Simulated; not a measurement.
Start of a relaxation, CO put at a hollow P-P-Mo site (MoP, P-6m2 (No. 187), (1 0 1) face):

```xyz
10
Lattice="3.2062 0.0000 0.0000 -1.6031 4.2172 0.0000 0.0000 0.0000 26.7680" Properties=species:S:1:pos:R:3 pbc="T T T"
P     0.0000    3.6321    8.5000
Mo    1.6031    1.8282    8.8483
P     0.0000    1.2431   10.5899
Mo    0.0000    3.6564   10.9382
P     1.6036    3.0636   12.6629
Mo   -0.0002    1.2678   13.0210
P     1.6017    0.6175   14.9850
Mo    1.6031    3.0323   14.9474
C    -0.0009    0.0167   16.9850
O    -0.0009    0.0167   18.1350
```

Theory: DFT PBEsol, scalar-relativistic, plane waves, PAW. Plane waves to 420 eV, a k mesh through Γ of 10×7×1 on the computed 10-atom cell and Gaussian smearing (0.10 eV); no spin polarisation. A dipole correction removes the field between periodic images along c.

Atoms 1, 2, 3, 4 (counted from 1) are held. The cell is fixed. Force threshold 0.03 eV/Å.

| step | E − E_final (eV) | largest force (eV/Å) |
| --- | --- | --- |
| 1 | 1.263 | 2.580 |
| 2 | 0.511 | 3.002 |
| 3 | 0.178 | 2.938 |
| 4 | 0.054 | 0.615 |
| 5 | 0.026 | 0.107 |
| 6 | 0.011 | 0.247 |
| 7 | 0.003 | 0.092 |
| 8 | 0.002 | 0.102 |
| 9 | 0.000 | 0.071 |
| 10 | 0.000 | 0.020 |
| 11 | 0.000 | 0.020 |

Problem. What is the final structure?

Solution.
```
CELL_PARAMETERS angstrom
3.20623 0.00000 0.00000
-1.60312 4.21724 0.00000
0.00000 0.00000 26.76798
ATOMIC_POSITIONS crystal
P 0.43063 0.86126 0.31754
Mo 0.71675 0.43351 0.33056
P 0.14738 0.29476 0.39562
Mo 0.43351 0.86701 0.40863
P 0.86519 0.73027 0.47191
Mo 0.15022 0.30038 0.48790
P 0.57451 0.14860 0.55999
Mo 0.85749 0.71459 0.56131
C 0.88268 0.76604 0.63633
O 0.90037 0.80199 0.67896
```

The end is the local minimum or symmetric point that this start leads to. The slab is only 6.6 Å thick, so the energy isn't converged with thickness.

Cost: 1 run of about 18 core-minutes, on Arm Neoverse V2 (shared hosts).